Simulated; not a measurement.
Sr3SnO:

```
CELL_PARAMETERS angstrom
5.12000 0.00000 0.00000
0.00000 5.12000 0.00000
0.00000 0.00000 5.12000
ATOMIC_POSITIONS crystal
Sn 0.00000 0.00000 0.00000
Sr 0.50000 0.50000 0.00000
Sr 0.50000 0.00000 0.50000
Sr 0.00000 0.50000 0.50000
O 0.50000 0.50000 0.50000
```

Base run:

```yaml
Program: an electronic-structure code
Functional: r2SCAN
Potentials_or_basis: built-in PAW
Cutoff: "500 eV (not typed: the program's choice for these potentials)"
k_mesh: 5 × 5 × 5
Occupations: fermi-dirac, width 0.05 eV
Spin: no spin polarisation
```

Its results: band gap on the k mesh none (metal or under the smearing width); pressure 0.8 GPa.

Task: After a change of settings the same cell gave: band gap on the k mesh none (metal or under the smearing width); pressure 3.2 GPa. Which change was it?
A. functional from r2SCAN to BLYP; cutoff from 500 eV (not typed: the program's choice for these potentials) to 420 eV (not typed: the program's choice for these potentials)
B. functional from r2SCAN to PBE; cutoff from 500 eV (not typed: the program's choice for these potentials) to 420 eV (not typed: the program's choice for these potentials); occupations from fermi-dirac, width 0.05 eV to gaussian, width 0.012 eV
C. functional from r2SCAN to PBE; cutoff from 500 eV (not typed: the program's choice for these potentials) to 420 eV (not typed: the program's choice for these potentials)
D. functional from r2SCAN to LDA; cutoff from 500 eV (not typed: the program's choice for these potentials) to 420 eV (not typed: the program's choice for these potentials); occupations from fermi-dirac, width 0.05 eV to gaussian, width 0.1 eV

Result: A.

Caveats: spin-orbit coupling is left out, which moves the levels of the heavy elements; the PAW data sets come from PBE, with cores solved anew for the run's functional, which leaves a small shift of forces and pressure.

Time and hardware: 10 timed runs behind this (inputs of 5 atoms) took 2.8 to 25 s of wall time each (median 8.6 s), on 2 threads of Intel Xeon at 2.5 GHz (Skylake/Cascade Lake). Among them: LDA single point, 3.9 s; PBE single point (4 runs), 2.8 to 4.8 s each; PBE band structure, 12 s; BLYP band structure, 13 s; r2SCAN band structure, 25 s. Launch command: `dft run input.yaml --threads 2 --pin off --max-ram 5632MiB --backend cpu --events-out ev --progress --plain --runs-dir out`. Each time covers all that its run computed. The hosts were shared with other jobs. The program was a development build.
